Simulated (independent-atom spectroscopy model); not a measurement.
**HfNbC₂: microprobe k-ratios**

Material: HfNbC₂, density 10.328 g/cm³ (from a DFT-relaxed cell). Simulated microprobe data: single-scattering Monte Carlo (8000 tracks, Dirac elastic cross sections, Joy-Luo stopping), k-ratios against notional pure-element standards, absorption on the way out, no fluorescence or Coster-Kronig feeding. H to Be give no line. Absorption of lines under 1 keV comes from tables that are poor there, so their k-ratios are uncertain by tens of per cent; lines near an edge of the matrix are ill-defined too.

Input settings:

```yaml
task: "epma"
elements: ["Hf", "Nb", "C"]
counts: [1, 1, 2]
density: 10.328   # g/cm^3
beam_energy: 15.0   # keV
take_off_angle: 52.5   # deg
```

Beam 15 keV at normal incidence, take-off angle 52.5°.

```csv
line,mass share (%),k-ratio,k / mass fraction,escaping fraction,mean depth (nm)
Hf Lα,60.4,0.538,0.89,0.98,110
Nb Lα,31.4,0.241,0.77,0.64,170
C Kα,8.1,0.0261,0.32,0.11,190
```

Run: 0.73 s of CPU time on 1 thread of Intel(R) Xeon(R) Processor @ 2.60GHz (shared host), peak memory 0.87 GiB. The time includes the standards where they had not yet been cached.
